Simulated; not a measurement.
Ni3Pt under changes of volume

One of the cells (11.904 Å³/atom); the others are scaled copies at fixed shape and fractional positions:

```
Pt Ni
1.0
     3.62457    0.00000    0.00000
     0.00000    3.62457    0.00000
     0.00000    0.00000    3.62457
Pt Ni
1 3
Direct
  0.00000 0.00000 0.00000
  0.50000 0.50000 0.00000
  0.00000 0.50000 0.50000
  0.50000 0.00000 0.50000
```

The cell comes from a database or a generator and needn't be the stable form of this composition.

```yaml
Program: an electronic-structure code
Functional: PBE
Potentials_or_basis: built-in PAW
Cutoff: "420 eV (not typed: the program's choice for these potentials)"
k_mesh: 7 × 7 × 7
Occupations: fermi-dirac, width 0.05 eV
Spin: collinear spin, ferromagnetic start
Starting_moments: "[0.0, 1.0, 1.0, 1.0] μB"
```

```tsv
volume (Å³/atom)	energy over the lowest point (meV/atom)	pressure (GPa)	moment (μB per cell)
11.190	?	?	?
11.428	34.03	15.7	2.02
11.666	15.11	10.1	2.05
11.904	4.08	5.2	2.09
12.143	0.00	0.8	2.15
12.381	2.01	-3.0	2.23
12.619	9.33	-6.4	2.32
```

Question: What does the run at 11.190 Å³/atom give?

Answer: Energy over the lowest point 61.85 meV/atom; pressure 22.0 GPa; moment 1.99 μB per cell.

Worked out: A Birch-Murnaghan fit of order 3 (a polynomial in V^(-2/3)) to the other rows has its minimum at 12.18 Å³/atom with B0 = V·E''(V) = 205 GPa and B' = 5.8. It gives 61.98 meV/atom at 11.190 Å³/atom, against the run's 61.85, and -dE/dV = 22.1 GPa, against 22.0. A parabola through the other rows of the moment, of slope 0.0104 μB per Å³/atom there, extrapolates to 2.01 μB, against the run's 1.99.

Energies are extrapolated to zero smearing.

Time and hardware: 7 timed runs behind this (PBE single point; inputs of 4 atoms) took 2.6 to 3.1 s of wall time each (median 2.9 s), on 2 threads of Intel Xeon Platinum 8581C (Emerald Rapids). Launch command: `dft run input.yaml --threads 2 --pin off --max-ram 5120MiB --backend cpu --events-out ev --progress --plain --runs-dir out`. The hosts were shared, and the program was a development build.
